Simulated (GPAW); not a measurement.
Runs of GPAW 26.7.0 on TiSe. The structure is tetragonal, space group P4/nmm (No. 129). Conventional cell: a = 4.178 Å, b = 4.178 Å, c = 5.984 Å, α = 90.00°, β = 90.00°, γ = 90.00°. Se (site symmetry 4mm) has 4 Ti at 2.53 Å as nearest neighbours. Ti (site symmetry -4m2) is surrounded by 4 Se at 2.53 Å. The cell comes from a database or a generator and needn't be the stable form of this composition.

```tsv
level	gap on the mesh (eV)	pressure (GPa)	relaxed volume (Å³/atom)	largest force (eV/Å)
PBEsol+D3(BJ)	none	0.0	(b)	0.01
PBEsol+D3	none	0.0	21.12	0.02
PBEsol+D4	none	0.0	21.09	-
PBEsol	none	0.0	(a)	-
PBEsol+D3(BJ)+ATM	none	-0.1	19.81	0.02
```

Alike in all rows: task relaxation of cell and atoms; potentials or basis PAW data sets generated in the run's folder for this functional, pw; no spin polarisation; cell relaxed; k mesh 5 × 5 × 4; cutoff (eV) 600; smearing fermi-dirac 0.05 eV.

Q: Fill in the values left out.

A: (a) 22.52; (b) 19.52.

Caveats: the real-space grid changes only in steps as the cell moves; the volume moved by over 15 % at a fixed basis, so the end points are rough (some runs); this functional lacks dispersion, which binds the layers, so the pressure and a relaxed spacing across them are unreliable (some runs).

A k mesh can miss the band edges, and the runs leave out spin-orbit coupling on Se.

A gap of «none» marks a metal or a gap under the smearing width.

Timing: 5 timed runs behind this (inputs of 4 atoms) took 2.6 to 3.4 min of wall time each (median 3 min), on one thread of AMD EPYC 9R45 (Zen 5). For example: PBEsol+D3 cell relaxation, 2.6 min; PBEsol+D4 cell relaxation, 3 min; PBEsol+D3(BJ) cell relaxation, 3.1 min; PBEsol cell relaxation, 3.4 min. This isn't a like-for-like benchmark. The hosts were shared, so the times are rough.
